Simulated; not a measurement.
Runs of the program on ZrOs. It takes space group Pm-3m (No. 221, cubic). The conventional cell has a = 3.263 Å, b = 3.263 Å, c = 3.263 Å, α = 90.00°, β = 90.00°, γ = 90.00°. Around Os (site symmetry m-3m) lie 8 Zr at 2.83 Å. Zr (site symmetry m-3m) is surrounded by 8 Os at 2.83 Å.

| task | level | potentials or basis | spin | cell | k mesh | cutoff (eV) | pressure (GPa) | relaxed volume (Å³/atom) |
| --- | --- | --- | --- | --- | --- | --- | --- | --- |
| relaxation of cell and atoms | PBE | all-electron LAPW, relativistic spinors | SOC, no magnetisation | relaxed | 6 × 6 × 6 | - | 0.0 | 17.72 |
| relaxation of cell and atoms | PBE | all-electron LAPW, scalar-relativistic | off | relaxed | 6 × 6 × 6 | - | 0.0 | (a) |
| band structure | PBEsol | all-electron LAPW, scalar-relativistic | off | as given | 8 × 8 × 8 | 235 | -3.5 | - |
| band structure | LDA | all-electron LAPW, scalar-relativistic | off | as given | 8 × 8 × 8 | 234 | -7.8 | - |

Alike in all rows: smearing fermi-dirac 0.05 eV; basis error allowed 0.001 eV/atom.

Fill in the values left out.

(a) 17.71.

Caveats: the k mesh is thin for a metal, which can move the energy by tens of meV per atom (some runs).

The runs don't all hold the same shells in valence.

Wall-clock times with 2 atoms in the input: LDA band structure, 15 s; PBEsol band structure, 16 s; PBE cell relaxation, 28 s; PBE cell relaxation with spin-orbit coupling, 3.5 min. They ran on one thread of Intel Xeon Platinum 8488C (Sapphire Rapids). This isn't a like-for-like benchmark. The hosts were shared, and the program was a development build.
